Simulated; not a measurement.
O:

```
O
1.0
     2.85140   -1.66242    0.00000
     2.85140    1.66242    0.00000
    -2.39449    0.00000    3.64705
O
2
Direct
  0.97455 0.97455 0.84443
  0.02545 0.02545 0.15557
```

- Program: an electronic-structure code
- Task: relaxation of cell and atoms
- Functional: r2SCAN
- Potentials or basis: built-in PAW
- Cutoff: 500 eV (not typed: the program's choice for these potentials)
- k mesh: 10 × 10 × 7
- Occupations: fermi-dirac, width 0.05 eV
- Spin: no spin polarisation

At the start: volume 17.29 Å³/atom.

Where does the relaxation end?

It ends after 24 steps and the volume is 10.38 Å³/atom (-39.9 %); space group R-3m (No. 166, to 0.05 Å).

Step by step:
| step | energy change (eV) | largest force (eV/Å) | volume (Å³) |
| --- | --- | --- | --- |
| 1 | 0.0000 | 1.0340 | 34.58 |
| 2 | -0.1039 | 2.8711 | 31.46 |
| 3 | -0.1510 | 0.3465 | 32.47 |
| 4 | -0.2327 | 0.4274 | 30.69 |
| 5 | -0.3362 | 2.3180 | 27.53 |
| 6 | -0.5307 | 0.1568 | 25.12 |
| 7 | -0.6932 | 0.0593 | 22.65 |
| 8 | -0.8108 | 0.2434 | 21.29 |
| 9 | -0.8265 | 0.4398 | 20.54 |
| 10 | -0.8306 | 0.0193 | 20.53 |
| 11 | -0.8307 | 0.0023 | 20.65 |
| 12 | -0.8307 | 0.0007 | 20.73 |
| 13 | -0.8308 | 0.0026 | 20.72 |
| 14 | -0.8308 | 0.0768 | 20.70 |
| 15 | -0.8309 | 0.0014 | 20.73 |
| 16 | -0.8309 | 0.0164 | 20.72 |
| 17 | -0.8309 | 0.0078 | 20.73 |
| 18 | -0.8309 | 0.0001 | 20.73 |
| 19 | -0.8236 | 0.0191 | 20.73 |
| 20 | -0.8236 | 0.0189 | 20.74 |
| 21 | -0.8237 | 0.0088 | 20.75 |
| 22 | -0.8237 | 0.0054 | 20.76 |
| 23 | -0.8237 | 0.0032 | 20.77 |
| 24 | -0.8237 | 0.0033 | 20.77 |

Final structure:
```yaml
crystal:
  lattice:
    - [2.13089, -1.23239, 0.12358]
    - [2.13089, 1.23239, 0.12358]
    - [-1.63137, 0.00000, 3.85913]
  atoms:
    - { symbol: O, position: [0.94987, 0.94987, 0.84774] }
    - { symbol: O, position: [0.05013, 0.05013, 0.15226] }
```

Caveat: the volume moved by over 15 %; spin is off for a triplet molecule; the plane-wave basis is chosen anew once the cell has moved, so the energies of steps on either side of that aren't comparable; the PAW data sets come from PBE, with cores solved anew for the run's functional, which leaves a small shift of forces and pressure.

The r2SCAN cell relaxation behind this (2 atoms in its input) needed 1.8 min (wall time) on 2 threads of Arm Neoverse V1, with a peak memory of 0.47 GiB. Command: `dft run input.yaml --threads 2 --pin off --max-ram 5632MiB --backend cpu --events-out ev --progress --plain --runs-dir out`. The host was shared, so the time is rough. The program was a development build.
